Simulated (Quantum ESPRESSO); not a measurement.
# TlBr (Fm-3m) in Quantum ESPRESSO: reference runs, part 2 of 2

Quantum ESPRESSO 7.5. Earlier steps stand in the parts before.

**3. Single point, PBE (atoms moved at random, drawn with an rms of 0.05 Å)**

Input file pw.in:

```
&CONTROL
  calculation = 'scf'
  prefix = 'pwscf'
  outdir = './tmp'
  pseudo_dir = './pseudo'
  tprnfor = .true.
  tstress = .true.
  disk_io = 'nowf'
/
&SYSTEM
  ibrav = 0
  nat = 2
  ntyp = 2
  ecutwfc = 55
  ecutrho = 440
  nbnd = 16
  occupations = 'smearing'
  smearing = 'fd'
  degauss = 0.00367493
/
&ELECTRONS
  conv_thr = 4d-10
  electron_maxstep = 120
  mixing_beta = 0.5
/
ATOMIC_SPECIES
Tl   204.3800 Tl_pbe_v1.2.uspp.F.UPF
Br    79.9040 br_pbe_v1.4.uspp.F.UPF
CELL_PARAMETERS angstrom
   0.0000000000    3.3420417635    3.3420417635
   3.3420417635    0.0000000000    3.3420417635
   3.3420417635    3.3420417635    0.0000000000
ATOMIC_POSITIONS crystal
Tl     0.0025060000    0.0010580000   -0.0059300000
Br     0.4875010000    0.5066630000    0.4954570000
K_POINTS automatic
7 7 7 0 0 0
```

Potentials or basis: SSSP 1.3 efficiency PBE.

Run with:

```bash
OMP_NUM_THREADS=1 pw.x -in pw.in > pw.out
```

pw.out:

```text
This program is part of the open-source Quantum ESPRESSO suite
     for quantum simulation of materials; please cite
[... 6 lines left out ...]
     --------------------
     sticks:   dense  smooth     PW     G-vecs:    dense   smooth      PW
     Sum        2407    1213    361                78343    27725    4477

     Using Slab Decomposition

     bravais-lattice index     =            0
     lattice parameter (alat)  =       8.9315  a.u.
     unit-cell volume          =     503.8047 (a.u.)^3
     number of atoms/cell      =            2
     number of atomic types    =            2
     number of electrons       =        20.00
     number of Kohn-Sham states=           16
     kinetic-energy cutoff     =      55.0000  Ry
     charge density cutoff     =     440.0000  Ry
     scf convergence threshold =      4.0E-10
     mixing beta               =       0.5000
     number of iterations used =            8  plain     mixing
     Exchange-correlation=  SLA  PW   PBX  PBC
                           (   1   4   3   4   0   0   0)

     celldm(1)=   8.931527  celldm(2)=   0.000000  celldm(3)=   0.000000
     celldm(4)=   0.000000  celldm(5)=   0.000000  celldm(6)=   0.000000

     crystal axes: (cart. coord. in units of alat)
               a(1) = (   0.000000   0.707107   0.707107 )
               a(2) = (   0.707107   0.000000   0.707107 )
               a(3) = (   0.707107   0.707107   0.000000 )

     reciprocal axes: (cart. coord. in units 2 pi/alat)
               b(1) = ( -0.707107  0.707107  0.707107 )
               b(2) = (  0.707107 -0.707107  0.707107 )
               b(3) = (  0.707107  0.707107 -0.707107 )

     PseudoPot. # 1 for Tl read from file:
     Tl_pbe_v1.2.uspp.F.UPF
     Pseudo is Ultrasoft + core correction, Zval = 13.0
     Generated by new atomic code, or converted to UPF format
     Using radial grid of  899 points,  6 beta functions with:
                l(1) =   0
                l(2) =   0
                l(3) =   1
                l(4) =   1
                l(5) =   2
                l(6) =   2
     Q(r) pseudized with  6 coefficients,  rinner =    1.100   1.100   1.100
                                                       1.100   1.100

     PseudoPot. # 2 for Br read from file:
     br_pbe_v1.4.uspp.F.UPF
     Pseudo is Ultrasoft + core correction, Zval =  7.0
     Generated by new atomic code, or converted to UPF format
     Using radial grid of  879 points,  6 beta functions with:
                l(1) =   0
                l(2) =   0
                l(3) =   1
                l(4) =   1
                l(5) =   2
                l(6) =   2
     Q(r) pseudized with  8 coefficients,  rinner =    1.100   1.100   1.100
                                                       1.100   1.100

     atomic species   valence    mass     pseudopotential
     Tl               13.00   204.38000     Tl( 1.00)
     Br                7.00    79.90400     Br( 1.00)

     No symmetry found

   Cartesian axes

     site n.     atom                  positions (alat units)
         1        Tl     tau(   1) = (  -0.0034450  -0.0024211   0.0025201  )
         2        Br     tau(   2) = (   0.7086058   0.6950563   0.7029801  )

     number of k points=   172  Fermi-Dirac smearing, width (Ry)=  0.0037

     Number of k-points >= 100: set verbosity='high' to print them.

     Dense  grid:    78343 G-vectors     FFT dimensions: (  60,  60,  60)

     Smooth grid:    27725 G-vectors     FFT dimensions: (  45,  45,  45)

     Check: negative core charge=   -0.000002

     Initial potential from superposition of free atoms

     starting charge      19.9951, renormalised to      20.0000

     negative rho (up, down):  5.020E-02 0.000E+00
     Starting wfcs are   13 randomized atomic wfcs +    3 random wfcs

     Self-consistent Calculation

     iteration #  1     ecut=    55.00 Ry     beta= 0.50
     Davidson diagonalization with overlap
     ethr =  1.00E-02,  avg # of iterations =  8.3

     Threshold (ethr) on eigenvalues was too large:
     Diagonalizing with lowered threshold

     Davidson diagonalization with overlap
     ethr =  2.80E-04,  avg # of iterations =  5.0

     negative rho (up, down):  4.986E-02 0.000E+00

     total energy              =    -191.92811931 Ry
     estimated scf accuracy    <       0.05511796 Ry

     iteration #  2     ecut=    55.00 Ry     beta= 0.50
     Davidson diagonalization with overlap
     ethr =  2.76E-04,  avg # of iterations =  2.2

     negative rho (up, down):  4.970E-02 0.000E+00

     total energy              =    -191.94223620 Ry
     estimated scf accuracy    <       0.00350225 Ry

     iteration #  3     ecut=    55.00 Ry     beta= 0.50
     Davidson diagonalization with overlap
     c_bands:  1 eigenvalues not converged
     ethr =  1.75E-05,  avg # of iterations =  5.7

     negative rho (up, down):  4.941E-02 0.000E+00

     total energy              =    -191.94292194 Ry
     estimated scf accuracy    <       0.00053983 Ry

     iteration #  4     ecut=    55.00 Ry     beta= 0.50
     Davidson diagonalization with overlap
     c_bands:  1 eigenvalues not converged
     c_bands:  1 eigenvalues not converged
     c_bands:  1 eigenvalues not converged
     ethr =  2.70E-06,  avg # of iterations =  4.9

     negative rho (up, down):  4.938E-02 0.000E+00

     total energy              =    -191.94300030 Ry
     estimated scf accuracy    <       0.00002861 Ry

     iteration #  5     ecut=    55.00 Ry     beta= 0.50
     Davidson diagonalization with overlap
     ethr =  1.43E-07,  avg # of iterations =  2.5
[... 51 lines left out ...]
     iteration # 11     ecut=    55.00 Ry     beta= 0.50
     Davidson diagonalization with overlap
     ethr =  3.70E-12,  avg # of iterations =  5.2

     negative rho (up, down):  4.934E-02 0.000E+00

     End of self-consistent calculation

     Number of k-points >= 100: set verbosity='high' to print the bands.

     the Fermi energy is     5.0161 ev

!    total energy              =    -191.94301597 Ry
     estimated scf accuracy    <          3.2E-10 Ry
     smearing contrib. (-TS)   =      -0.00000000 Ry
     internal energy E=F+TS    =    -191.94301597 Ry

     The total energy is F=E-TS. E is the sum of the following terms:
     one-electron contribution =     -41.99883353 Ry
     hartree contribution      =      33.07096826 Ry
     xc contribution           =     -88.19288077 Ry
     ewald contribution        =     -94.82226993 Ry

     convergence has been achieved in  11 iterations

     negative rho (up, down):  4.934E-02 0.000E+00

     Forces acting on atoms (cartesian axes, Ry/au):

     atom    1 type  1   force =     0.00057246   -0.00112422   -0.00077121
     atom    2 type  2   force =    -0.00057246    0.00112422    0.00077121

     Total force =     0.002091     Total SCF correction =     0.000006

     Computing stress (Cartesian axis) and pressure

     negative rho (up, down):  4.934E-02 0.000E+00
          total   stress  (Ry/bohr**3)                   (kbar)     P=        5.74
   0.00003845   0.00000006   0.00000004            5.66        0.01        0.01
   0.00000006   0.00003985  -0.00000008            0.01        5.86       -0.01
   0.00000004  -0.00000008   0.00003886            0.01       -0.01        5.72

=------------------------------------------------------------------------------=
   JOB DONE.
=------------------------------------------------------------------------------=
```

It took 4.2 min on 1 thread of Arm Neoverse V1, shared host; peak memory 0.44 GiB.

What came out:

| Item | Value |
| --- | --- |
| Free energy | -2611.5178 eV |
| Pressure | 0.6 GPa |
| Largest force | 0.038 eV/Å |
| Band gap on the k mesh | 2.44 eV, direct |

Forces in eV/Å, atoms in the order of the input:
```
Tl   0.015 -0.029 -0.020
Br  -0.015  0.029  0.020
```

Caveat: spin-orbit coupling is left out, which as a rule narrows the gap of such compounds by several tenths of an eV; an odd mesh through Γ misses points on the zone boundary, where band edges often lie.
